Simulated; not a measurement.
## GdTe: pressure against volume per atom

Periodic Kohn-Sham DFT of a crystal at fixed atoms; pressure and stress are positive in compression; the energy is the free energy less that of spherical unpolarised free atoms; site moments are those in the method's own spheres, positive along +z. The results are calculated, by an electronic-structure code.

Cell of the first row (space group Fm-3m, No. 225):
```
GdTe
1.0
      0.0000     3.0499     3.0499
      3.0499     0.0000     3.0499
      3.0499     3.0499     0.0000
Gd Te
1 1
Direct
  0.00000 0.00000 0.00000
  0.50000 0.50000 0.50000
```

Settings of every row: method frozen-core PAW; functional PBE; relativity scalar; k mesh 9x9x9; filling fermi-dirac; smearing width 0.05 eV; wave cutoff 420 eV; paw set soft_2.

Atom:
```
element  start moment (bohr magneton)
     Gd                             7
     Te                             0
```

Limits: no spin-orbit coupling on heavy atoms; open f shell, the state may not be the lowest; the cell comes from a prototype or a list of computed structures and needn't be the stable phase; with one magnetic atom in the cell only parallel moments are possible.

```
row  volume per atom (Å³)  pressure (GPa)  cell moment (bohr magneton)
  1                 28.37            4.93                        6.829
  2                29.562            2.14                        6.824
  3                30.165               ?                            ?
  4                30.769          -0.127                         6.82
  5                31.975           -1.94                        6.818
```

Question: what pressure should row 3 give?

Worked fit of pressure. Take u = (V_r/V)^(2/3) − 1 with V_r = 30.166 Å³ an atom, which is twice the finite (Eulerian) strain; such expansions in the strain, on which the Birch-Murnaghan equation of state is built, carry the rest volume and the bulk modulus. The shown rows have u = 0.04177, 0.01358, -0.01311, -0.03808. Least squares give pressure = 0.9422 + 85.092 × u + 247.82 × u² GPa; a straight line predicts inner rows, each left out in turn, worse (root mean square 0.25 against 0.008 GPa). The rows lie off it by 0.001, -0.003, 0.004, -0.001. The withheld row has u = 2e-05, so the fit gives 0.9422 + 85.092 × (2e-05) + 247.82 × (2e-05)² = 0.944 GPa.

The calculation gave 0.944 GPa. The fit meets it to the printed digit.

The other values of row 3: cell moment 6.822 bohr magneton.

Timing: 5 timed runs behind this (inputs of 2 atoms) needed 16 to 34 s of wall time each (median 19 s), on one thread (processor not recorded). Launch command: `dft run input.yaml --threads 1 --pin off --max-ram 3072MiB --backend cpu --events-out ev --progress --plain --runs-dir out`. The program was a development build.
